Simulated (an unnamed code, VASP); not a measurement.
# InAs in VASP and in the unnamed code

```
In As
1.0
     0.00000    3.02400    3.02400
     3.02400    0.00000    3.02400
     3.02400    3.02400    0.00000
In As
1 1
Direct
  0.99504 0.00496 0.00496
  0.75000 0.75000 0.75000
```

Alike in both runs: task electric field gradients; functional PBE; k mesh 10 × 10 × 10; occupations fermi-dirac, width 0.08 eV; no spin polarisation.

|  | VASP | unnamed code |
| --- | --- | --- |
| version | VASP 6.6.1 | unnamed code |
| potentials or method | VASP PAW PBE potentials, release 64 (In_d, As) | PAW with the unnamed code's default frozen-core files, scalar-relativistic |
| plane-wave cutoff (eV) | 520 | 420 |
| valence electrons in the cell | 18 | 28 |

The unnamed code gave:

```
pressure (GPa)                                                 : 3.9
largest component of the traceless stress (GPa)                : 0.77
rms of the force components (eV/Å)                             : 0.137
Vzz of the field gradient on the site that differs most (V/Å²) : -2.7
```

**Question.** What did VASP give for the same quantities?

**Answer.** Pressure (GPa): 4.0; largest component of the traceless stress (GPa): 0.78; rms of the force components (eV/Å): 0.137; Vzz of the field gradient on the site that differs most (V/Å²): -2.0.

Atom by atom the forces differ by 0.000 eV/Å (rms over components). The two sets of potentials don't hold the same shells in valence. The unnamed code warned: «gradients_without_spin_orbit».
